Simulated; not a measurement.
# ZrSiTe under changes of volume

One of the cells (21.695 Å³/atom); the others are scaled copies at fixed shape and fractional positions:

```xyz
6
Lattice="3.6900 0.0000 0.0000 0.0000 3.6900 0.0000 0.0000 0.0000 9.5600" Properties=species:S:1:pos:R:3 pbc="T T T"
Te    1.8450    0.0000    3.4416
Te    0.0000    1.8450    6.1184
Zr    1.8450    0.0000    7.3612
Zr    0.0000    1.8450    2.1988
Si    1.8450    1.8450    0.0000
Si    0.0000    0.0000    0.0000
```

- Program: an electronic-structure code
- Functional: revPBE
- Potentials or basis: built-in PAW
- Cutoff: 420 eV (not typed: the program's choice for these potentials)
- k mesh: 7 × 7 × 3
- Occupations: gaussian, width 0.05 eV
- Spin: no spin polarisation

```csv
volume (Å³/atom),energy over the lowest point (meV/atom),pressure (GPa),largest force (eV/Å)
20.393,?,?,?
20.827,27.99,6.8,1.036
21.261,12.80,4.5,1.072
21.695,3.67,2.3,1.105
22.129,0.00,0.4,1.136
22.563,1.26,-1.3,1.166
22.997,6.97,-2.9,1.193
```

What does the run at 20.393 Å³/atom give?

Energy over the lowest point 49.93 meV/atom; pressure 9.5 GPa; largest force 0.997 eV/Å.

Worked out: A Birch-Murnaghan fit of order 3 (a polynomial in V^(-2/3)) to the other rows has its minimum at 22.23 Å³/atom with B0 = V·E''(V) = 91 GPa and B' = 4.2 at fixed shape and positions, which overstates the stiffness. It gives 49.90 meV/atom at 20.393 Å³/atom, against the run's 49.93, and -dE/dV = 9.4 GPa, against 9.5.

Energies are extrapolated to zero smearing.

Caveats: the PAW data sets come from PBE, with cores solved anew for the run's functional, which leaves a small shift of forces and pressure; forces of over 1 eV/Å show positions far from the minimum, so gaps and moduli don't describe the material at rest (some runs).

Run times: 7 timed runs behind this (revPBE single point; inputs of 6 atoms) needed 4.2 to 6.3 s of wall time each (median 4.6 s), on 2 threads of Arm Neoverse V1. Launch command: `dft run input.yaml --threads 2 --pin off --max-ram 5632MiB --backend cpu --events-out ev --progress --plain --runs-dir out`. The hosts were shared, so the times are rough. The program was a development build.
